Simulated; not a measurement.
# A series in volume per atom on GdMg

Periodic Kohn-Sham DFT of a crystal at fixed atoms; pressure and stress are positive in compression; the energy is the free energy less that of spherical unpolarised free atoms; site moments are those in the method's own spheres, positive along +z. The results are calculated, by an electronic-structure code.

Cell of the first row (space group Pm-3m, No. 221):
```
CELL_PARAMETERS angstrom
3.74660 0.00000 0.00000
0.00000 3.74660 0.00000
0.00000 0.00000 3.74660
ATOMIC_POSITIONS crystal
Gd 0.00000 0.00000 0.00000
Mg 0.50000 0.50000 0.50000
```

Settings of every row: method all-electron LAPW; functional PBE; relativity scalar; k mesh 11x11x11; filling fermi-dirac; smearing width 0.05 eV; basis error target 0.25 meV/atom; nucleus gaussian.

Atom:
```csv
element,start moment (bohr magneton)
Gd,7
Mg,0
```

Limits: no spin-orbit coupling on heavy atoms; open f shell, the state may not be the lowest; with one magnetic atom in the cell only parallel moments are possible.

```csv
row,volume per atom (Å³),pressure (GPa),energy less free atoms (eV/atom),cell moment (bohr magneton)
1,26.296,2.983,-7.8929,7.581
2,27.4,1.152,-7.907,7.58
3,27.959,0.347,-7.9096,7.578
4,28.518,?,?,?
5,29.637,-1.66,-7.9022,7.563
```

Question: what pressure and energy less free atoms should row 4 give?

Worked fit of pressure. Take u = (V_r/V)^(2/3) − 1 with V_r = 27.679 Å³ an atom, which is twice the finite (Eulerian) strain; such expansions in the strain, on which the Birch-Murnaghan equation of state is built, carry the rest volume and the bulk modulus. The shown rows have u = 0.03476, 0.00678, -0.00669, -0.04454. Least squares give pressure = 0.7408 + 59.854 × u + 133.7 × u² GPa; a straight line predicts inner rows, each left out in turn, worse (root mean square 0.14 against 0.0015 GPa). The rows lie off it by 0.000, -0.001, 0.001, 0.000. The withheld row has u = -0.01971, so the fit gives 0.7408 + 59.854 × (-0.01971) + 133.7 × (-0.01971)² = -0.387 GPa.

The calculation gave -0.386 GPa. The fit lies 0.001 GPa (0.022 % of the column's range) below it, one unit of the last digit.

Worked fit of energy less free atoms. Take u = (V_r/V)^(2/3) − 1 with V_r = 27.679 Å³ an atom, which is twice the finite (Eulerian) strain; such expansions in the strain, on which the Birch-Murnaghan equation of state is built, carry the rest volume and the bulk modulus. The shown rows have u = 0.03476, 0.00678, -0.00669, -0.04454. Least squares give energy less free atoms = −7.90865 + 0.1911 × u + 7.541 × u² eV/atom; a straight line predicts inner rows, each left out in turn, worse (root mean square 0.0077 against 1.8e-05 eV/atom). All shown rows lie on it to the printed digit. The withheld row has u = -0.01971, so the fit gives −7.90865 + 0.1911 × (-0.01971) + 7.541 × (-0.01971)² = -7.9095 eV/atom.

The calculation gave -7.9095 eV/atom. The fit meets it to the printed digit.

The other values of row 4: cell moment 7.574 bohr magneton.

Cost: 5 timed runs behind this (inputs of 2 atoms) took 47 to 76 s of wall time each (median 55 s), on one thread (processor not recorded). Launch command: `dft run input.yaml --threads 1 --pin off --max-ram 3072MiB --backend cpu --events-out ev --progress --plain --runs-dir out`. The program was a development build.
